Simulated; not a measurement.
A run on Al$_{2}$O$_{3}$ that went wrong

Intended: Al$_{2}$O$_{3}$, PBE, plane waves and PAW. The input:

```yaml
crystal:
  lattice:
    - [4.83555843, -2.75216853, 0.0]
    - [4.83555843, 2.75216853, 0.0]
    - [0.0, 0.0, 4.92453293]
  atoms:
    - { symbol: Al, position: [0.99232898, 0.67136322, 0.93177223] }
    - { symbol: Al, position: [0.32863678, 0.00767102, 0.93177223] }
    - { symbol: Al, position: [0.67136322, 0.99232898, 0.43177223] }
    - { symbol: Al, position: [0.00767102, 0.32863678, 0.43177223] }
    - { symbol: O, position: [0.78089821, 0.21910179, 0.4891512] }
    - { symbol: O, position: [0.89893713, 0.65883601, 0.58752217] }
    - { symbol: O, position: [0.34116399, 0.10106287, 0.58752217] }
    - { symbol: O, position: [0.65883601, 0.89893713, 0.08752217] }
    - { symbol: O, position: [0.10106287, 0.34116399, 0.08752217] }
    - { symbol: O, position: [0.21910179, 0.78089821, 0.9891512] }
basis:
  ecutwfc: 420
kpoints:
  mp_grid: { grid: [6, 6, 6] }
hamiltonian:
  xc: pbe
  functional: pbe
scf:
  occupations: { method: gaussian, width: 0.02 }
output:
  forces: true
  stress: true
  eigenvalues: true
```

Command:

```bash
dft run input.yaml --threads 2 --pin off --max-ram 5120MiB --backend cpu --events-out ev --progress --plain --runs-dir out
```

Output, shortened:

```text
Error: YAML parse error: error: line 23 column 3: unknown field `functional`, expected one of xc, dispersion, noncollinear_xc, pseudopotentials, hubbard, deformation_potential_offset, integrals
  --> <input>:23:3
   |
21 | hamiltonian:
22 |   xc: pbe
23 |   functional: pbe
   |   ^ unknown field `functional`, expected one of xc, dispersion, noncollinear_xc, pseudopotentials, hubbard, deformation_potential_offset, integrals
24 | scf:
25 |   occupations: { method: gaussian, width: 0.02 }
   |
```

Problem. What is the cause?
A. A key that the program doesn't know
B. An SCF threshold too tight for the iterations allowed
C. Lattice vectors converted from bohr twice
D. Starting moments without spin polarisation
E. A total moment locked at a wrong value

Solution. A. The parser takes only the keys that it knows. The cure is the key removed, its setting being given under the right name.

Fix:

```diff
 hamiltonian:
-  functional: pbe
```

Result of the mended run: a pressure of 4.62 GPa, a largest force of 0.172 eV/Å, a gap on the mesh of 4.35 eV.

Time of the mended run: 26 s on 2 threads of Intel(R) Xeon(R) Processor @ 2.50GHz (Skylake/Cascade Lake), on a shared host, peak memory 0.49 GiB.

This form isn't the usual stable structure of the compound.